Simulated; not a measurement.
Ca3C3Cl2: 43Ca NMR of the central transition

Cell: a computed structure from the Materials Project (it need not be an observed phase), taken as it stands.

Space group Cmcm (No. 63); a = 3.8405, b = 13.4200, c = 11.5230 Å.

| site | Wyckoff | site symmetry | x | y | z |
| --- | --- | --- | --- | --- | --- |
| Ca1 | 8f | m.. | 0.5000 | 0.8440 | 0.5611 |
| Ca5 | 4c | m2m | 0.5000 | 0.3790 | 0.2500 |
| C7 | 8f | m.. | 0.5000 | 0.2327 | 0.6354 |
| C11 | 4c | m2m | 0.5000 | 0.7573 | 0.2500 |
| Cl13 | 4c | m2m | 0.5000 | 0.9707 | 0.7500 |
| Cl15 | 4a | 2/m.. | 0.0000 | 0.0000 | 0.0000 |

One atom of each set is listed; the run and its k-mesh use a cell of 16 atoms with edges of 6.98, 6.98, 11.52 Å.

The numbers come from a DFT calculation (r2SCAN, plane waves and PAW (field gradients read without the response of the frozen cores, which leaves them typically 4 to 6 % off), scalar-relativistic, 500 eV cutoff, Γ-centred 9×9×3 k-points, Fermi–Dirac smearing 0.05 eV).

43Ca has I = 7/2 and Q = -40.80 mb (Pyykkö 2018); at 16.4 T its Larmor frequency is ν₀ = 47.1 MHz. Only the quadrupole interaction is simulated: positions count from each site's isotropic chemical shift, and J coupling is left out, as are shift anisotropy and dipolar coupling, which fast spinning averages.

**Question.** Give C_Q, η, the quadrupolar product P_Q = |C_Q|(1 + η²/3)^½, the second-order isotropic shift and the breadth of the pattern (fast magic-angle spinning) for each Ca site.

**Answer.** 

| site | first shell | C_Q (MHz) | η | P_Q (MHz) | δ_QIS (ppm) | breadth (kHz) |
| --- | --- | --- | --- | --- | --- | --- |
| Ca1 | 3 C at 2.49–2.58 Å, 3 Cl at 2.76–2.93 Å | 1.63 | 0.80 | 1.79 | -3.71 | 0.396 |
| Ca5 | 6 C at 2.52–2.77 Å, 4 Cl at 2.79–3.31 Å; also 2 Ca at 3.70 Å | 1.73 | 0.75 | 1.89 | -4.10 | 0.441 |

δ_QIS = −(ν_Q²/30ν₀²)[I(I+1) − 3/4](1 + η²/3) × 10⁶ ppm with ν_Q = 3|C_Q|/[2I(2I−1)]; it falls as 1/B₀² in ppm, and the breadth as 1/B₀ in kHz.

The run took 1.9 min of wall time (1.9 min of CPU time) and 2.1 GiB at its peak, on 1 thread of Intel Xeon 6975P-C (Granite Rapids) (x86_64; 16 cores open to the job, memory cap 3.0 GiB, no GPU), a shared host with a load of 0.9 a core.
